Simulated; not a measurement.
**What a change of settings does to a run on CuPd**

The cell is COD entry 9008813, as deposited and not checked against the literature; nothing was relaxed. The listed cell was then made from it by scaling, straining or moving an atom.

First run: DFT, PBE, all-electron LAPW, scalar-relativistic.

Command: `dft run input.yaml --threads 1 --pin off --max-ram 2048MiB --backend cpu --events-out ev --progress --plain --runs-dir out` The run took 2.1 min on 1 thread of Arm Neoverse V1 (shared host), peak memory 1.2 GiB.

```yaml
crystal:
  lattice:
    - [2.9731711243, 0.0, 0.0]
    - [0.0, 2.9731711243, 0.0]
    - [0.0, 0.0, 3.01788]
  atoms:
    - { symbol: Cu, position: [0.0, 0.0, 0.0] }
    - { symbol: Pd, position: [0.5, 0.5, 0.5] }
kpoints:
  mp_grid: { grid: [14, 14, 14] }
scf:
  occupations: { method: fermi_dirac, width: 0.05 }
hamiltonian:
  xc: pbe
  pseudopotentials: { kind: all_electron, lapw: { basis_error: 0.00025 } }
output:
  forces: true
  stress: true
  eigenvalues: true
```

Result: converged; pressure 4.34 GPa; 11 SCF iterations.

Spin polarisation is left out, and whether a magnetic state lies lower isn't shown here.

A second input differs as follows:

```diff
@@ -10,5 +10,7 @@
   mp_grid: { grid: [14, 14, 14] }
 scf:
-  occupations: { method: fermi_dirac, width: 0.05 }
+  occupations: { method: fermi_dirac, width: 0.3 }
+  n_extra_bands: 0
+  max_iter: 75
 hamiltonian:
   xc: pbe
```

**Question.** What is wrong with it, and what does the program do?

**Answer.** The fault is too few bands. The run refused before any iteration. The log ends:
```
Error: inconsistent input (scf.n_extra_bands, scf.occupations.method): n_bands = 24 leaves no empty band above the 24 bands per channel that the deck's 47 electrons occupy, and the occupations search for the Fermi level (a smearing at a finite width, or tetrahedra): a level found among occupied bands alone can fill a metal as an insulator; raise scf.n_extra_bands until at least 25 bands are solved (omitted, it auto-derives to 30) (see scf.n_extra_bands in the input reference)
```
